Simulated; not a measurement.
The system is CuO (Tenorite).

```xyz
4
Lattice="2.3447 -1.7134 0.0000 2.3447 1.7134 0.0000 -0.8606 0.0000 5.0594" Properties=species:S:1:pos:R:3 pbc="T T T"
Cu    0.7420   -0.8457    2.5297
Cu    1.1723    0.8457    0.0000
O     1.6421    0.2841    3.8133
O     2.0724   -0.2841    1.2836
```

```yaml
Program: an electronic-structure code
Task: relaxation of cell and atoms
Functional: PBEsol
Potentials_or_basis: all-electron LAPW, scalar-relativistic
Basis_error_allowed: 0.002 eV/atom
k_mesh: 8 × 8 × 4
Occupations: fermi-dirac, width 0.05 eV
Spin: no spin polarisation
```

At the start: volume 10.16 Å³/atom.

**Question.** How do energy, volume and symmetry change on relaxing?

**Answer.** Over 12 steps the energy falls by 50.4 meV/atom and the volume is 10.66 Å³/atom (+4.9 %); space group P4_2/mmc (No. 131, to 0.05 Å).

Step by step:
```tsv
step	energy change (eV)	largest force (eV/Å)	volume (Å³)
1	0.0000	0.7627	40.65
2	-0.0427	0.6083	40.73
3	-0.1290	0.1187	41.30
4	-0.1581	0.1684	42.04
5	-0.1836	0.0973	41.87
6	-0.1939	0.0293	42.57
7	-0.1949	0.0018	42.62
8	-0.1950	0.0002	42.63
9	-0.2010	0.0002	42.63
10	-0.2016	0.0005	42.64
11	-0.2016	0.0001	42.64
12	-0.2017	0.0001	42.64
```

Final structure:
```yaml
crystal:
  lattice:
    - [2.04113, -2.04393, 0.16191]
    - [2.04113, 2.04393, 0.16191]
    - [-0.39977, 0.00000, 5.07903]
  atoms:
    - { symbol: Cu, position: [0.49425, 0.99425, 0.50185] }
    - { symbol: Cu, position: [0.99425, 0.49425, 0.00185] }
    - { symbol: O, position: [0.49441, 0.49410, 0.75185] }
    - { symbol: O, position: [0.49410, 0.49441, 0.25185] }
```

Caveat: the k mesh is thin for a metal, which can move the energy by tens of meV per atom; the run has no spin polarisation.

Timing: the PBEsol cell relaxation behind this (4 atoms in its input) took 11 min of wall time on 2 threads of Intel Xeon at 2.5 GHz (Skylake/Cascade Lake), with a peak memory of 0.59 GiB. Command: `dft run input.yaml --threads 2 --pin off --max-ram 6144MiB --backend cpu --events-out ev --progress --plain --runs-dir out`. The host was shared, so the time is rough. The program was a development build.
